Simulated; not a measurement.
Ionic part of the dielectric constant of RbCl at 30 GPa, mode by mode

Level of theory: DFT LDA, scalar-relativistic, plane waves, PAW. Settings: 420 eV plane-wave cutoff, Γ-centred 6×6×6 mesh, fixed occupations. No spin polarisation. Phonons by linear response, acoustic sum rule imposed.

The structure is cubic, space group Pm-3m (No. 221). The conventional cell has a = 3.306 Å, b = 3.306 Å, c = 3.306 Å, α = 90.00°, β = 90.00°, γ = 90.00°. Rb (site symmetry m-3m) is surrounded by 8 Cl at 2.86 Å. Around Cl (site symmetry m-3m) lie 8 Rb at 2.86 Å.

Other phases may be more stable at this pressure.

The primitive cell has V = 36.12 Å³ and ε∞,zz = 3.823. Each polar mode adds Δε = (4.92064×10⁷/V)·S/ν² along z, with S its oscillator strength in e²/amu, ν in cm⁻¹ and V in Å³.

Task: From these modes, find each Δε and ε0,zz.
```json
{"ν (cm⁻¹)": "277.7", "S_zz (e²/amu)": "0.06456"}
```

Result:
```
ν (cm⁻¹)    Δε
   277.7  1.14
```

The sum is 1.141, so ε0,zz = 4.96; the run's tensor has 4.96.

Task: Where do the longitudinal modes lie for a wave vector along z?

Result: At 316 cm⁻¹. The Lyddane–Sachs–Teller product Π(ν_LO/ν_TO)² = 1.30 matches ε0/ε∞ = 1.30.

This CsCl-type form isn't the usual stable structure of the compound at low pressure.

Cost: the LDA phonon run behind this took 9.8 s on one thread (processor not recorded). The program was a development build.
